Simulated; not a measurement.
## Band structure of ThCu$_{2}$P$_{2}$

```yaml
crystal:
  lattice:
    - [4.02800, 0.00000, 0.00000]
    - [-2.01400, 3.48835, 0.00000]
    - [0.00000, 0.00000, 6.46900]
  atoms:
    - { symbol: Th, position: [0.00000, 0.00000, 0.00000] }
    - { symbol: Cu, position: [0.33333, 0.66667, 0.63700] }
    - { symbol: Cu, position: [0.66667, 0.33333, 0.36300] }
    - { symbol: P, position: [0.33333, 0.66667, 0.26450] }
    - { symbol: P, position: [0.66667, 0.33333, 0.73550] }
```

Atoms are numbered in the order listed.

The cell is COD entry 8103563, as deposited and not checked against the literature; nothing was relaxed.

Spin–orbit coupling is left out, though it moves levels of the heavy atoms by tenths of an eV or more.

Level of theory: DFT, PBE, all-electron LAPW, scalar-relativistic.

Numerical set-up: a Γ-centred 10×10×6 k mesh, Fermi–Dirac smearing of 0.05 eV, basis error target 0.5 meV/atom, no spin polarisation.

Points in fractions of the reciprocal vectors of this cell: Γ (0, 0, 0), M (0.5, 0, 0), K (0.333, 0.333, 0), A (0, 0, 0.5), L (0.5, 0, 0.5), H (0.333, 0.333, 0.5). The path joins them by straight lines in the order Γ–M–K–Γ–A–L–H–A–L; legs that retrace an earlier one aren't tabulated. Energies are in eV from the top of the valence band.

(1) Is there a gap, and where are the band edges?

(2) List the levels between -8 and 3 eV at the symmetry points.

Results:

(1) 0.20 eV, indirect from Γ to L (0.5, 0, 0.5) (so small a gap may close at points that the mesh and path miss).

(2) 
Γ: -5.61, -4.23 (×2), -4.12 (×2), -3.71, -3.29 (×2), -2.88, -2.66 (×2), -1.28 (×2), -0.68, 0.00 (×2), 1.17, 1.63, 1.65 (×2), 2.30 (×2), 2.47, 2.69
M: -5.87, -4.72, -4.28, -4.10, -3.47, -3.24, -3.23, -3.16, -3.04, -2.70, -2.66, -2.57, -2.12, -1.86, -1.79, -1.21, 1.04, 1.89, 2.00, 2.22, 2.47, 2.51, 2.94
K: -5.41 (×2), -4.65, -3.58, -3.47 (×2), -3.34, -3.25, -2.75 (×2), -2.74, -2.57 (×2), -1.87 (×2), -0.58, 1.34, 1.64 (×2), 2.43, 2.52 (×2), 2.86
A: -5.02, -4.39 (×2), -3.93 (×2), -3.79, -3.16 (×2), -2.87, -2.79 (×2), -1.26, -1.12 (×2), -0.50 (×2), 0.99, 1.45, 1.68 (×2), 2.31 (×2), 2.85
L: -6.01, -4.81, -3.86, -3.85, -3.67, -3.66, -3.32, -3.00, -2.98, -2.81, -2.62, -2.53, -2.43, -2.34, -0.73, -0.40, 0.20, 1.67, 2.02, 2.33, 2.49, 2.62, 2.99
H: -4.90 (×2), -4.51, -3.91 (×2), -3.39, -3.27, -3.14, -2.94 (×2), -2.88, -2.55 (×2), -1.51 (×2), -1.45, 1.24 (×2), 1.50, 2.26, 2.33 (×2), 2.83

Cost: the run behind this (5 atoms in its input) needed 2.1 min of wall time on 2 threads (processor not recorded). The program was a development build.
